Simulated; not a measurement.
Input and command of a calculation (plane waves; scalar-relativistic PAW potentials unless the input names others):

```yaml
crystal:
  lattice:
    - [2.189864095, -2.189864095, 0.0]
    - [2.189864095, 0.0, -2.189864095]
    - [12.7743532117, 6.752007964, 6.752007964]
  atoms:
    - { symbol: Si, position: [0.63717014, -0.36282986, 0.3958] }
    - { symbol: Si, position: [0.1232868067, 0.1232868067, 0.2291333333] }
    - { symbol: Si, position: [0.1510534733, 0.1510534733, 0.5624666667] }
    - { symbol: Si, position: [0.17882014, 0.17882014, 0.8958] }
    - { symbol: Si, position: [-0.3350631933, -0.3350631933, 0.7291333333] }
    - { symbol: Si, position: [0.6094034733, 0.6094034733, 0.0624666667] }
    - { symbol: C, position: [0.2656409733, 0.2656409733, 0.4374666667] }
    - { symbol: C, position: [-0.24824236, -0.24824236, 0.2708] }
    - { symbol: C, position: [-0.2204756933, -0.2204756933, 0.6041333333] }
    - { symbol: C, position: [-0.1927090267, -0.1927090267, 0.9374666667] }
    - { symbol: C, position: [-0.70659236, -0.70659236, 0.7708] }
    - { symbol: C, position: [0.2378743067, 0.2378743067, 0.1041333333] }
basis:
  ecutwfc: 420
kpoints:
  mp_grid: { grid: [0, 10, 2] }
hamiltonian:
  xc: pbe
scf:
  occupations: { method: gaussian, width: 0.05 }
  max_iter: 50
output:
  forces: true
  eigenvalues: true
  stress: true
```

```bash
dft run input.yaml --threads 2 --pin off --max-ram 5120MiB --backend cpu --events-out ev --progress --plain --runs-dir out
```

Q: What will the program do with this input?

A: The program refuses it, because of a mesh with a zero (kpoints.mp_grid.grid: [10, 10, 2] → [0, 10, 2]). With the sound run's settings it is accepted.

Abridged log:
```
Error: invalid value for `kpoints.mp_grid.grid`: each dimension must be in 1..=255
```